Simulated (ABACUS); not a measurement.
Runs of ABACUS 3.10.1 on TlCl. Symmetry: Pm-3m, No. 221, cubic system. The conventional cell has a = 3.834 Å, b = 3.834 Å, c = 3.834 Å, α = 90.00°, β = 90.00°, γ = 90.00°. Tl (site symmetry m-3m) has 8 Cl at 3.32 Å as nearest neighbours. Around Cl (site symmetry m-3m) lie 8 Tl at 3.32 Å. 

```csv
task,potentials or basis,cell,k mesh,symmetry key,path,points for each segment of the path,gap on the mesh (eV),pressure (GPa)
single point,"PseudoDojo NC SR 0.4.1 PBE standard, DZP LCAO (the cutoffs set its grid)",as given,7 × 7 × 7,1,-,-,(a),1.9
single point,"PseudoDojo NC SR 0.4.1 PBE standard, TZDP LCAO (the cutoffs set its grid)",as given,7 × 7 × 7,1,-,-,2.54,1.4
single point,"PseudoDojo NC SR 0.4.1 PBE standard, DZP LCAO (the cutoffs set its grid)","atoms moved at random, drawn with an rms of 0.05 Å",7 × 7 × 7,1,-,-,2.56,1.9
single point,"PseudoDojo NC SR 0.4.1 PBE standard, TZDP LCAO (the cutoffs set its grid)",as given,6 × 6 × 6,1,-,-,2.09,1.4
```

Alike in all rows: level PBE; no spin polarisation; cutoff (eV) 1361; smearing fermi-dirac 0.05 eV.

Estimate the missing entries.

(a) 2.57.

Caveats: the atomic orbitals were generated for these runs and aren't a published set; spin-orbit coupling is left out, which as a rule narrows the gap of such compounds by several tenths of an eV; the basis of atomic orbitals isn't converged, which shifts pressures, moduli and gaps; an odd mesh through Γ misses points on the zone boundary, where band edges often lie (some runs).

A k mesh can miss the band edges, and the runs leave out spin-orbit coupling on Tl.

Wall time of the runs with 2 atoms in the input: PBE band structure, 3.8 s on 4 MPI ranks of AMD EPYC 9R45 (Zen 5); PBE single point (3 runs), 2.5 to 5.7 s each on 4 MPI ranks of Intel Xeon at 2.6 GHz (Ice Lake). Launch command: `OMP_NUM_THREADS=1 mpirun -np 4 abacus > log`. This isn't a like-for-like benchmark. The hosts were shared with other jobs, which can slow a run.
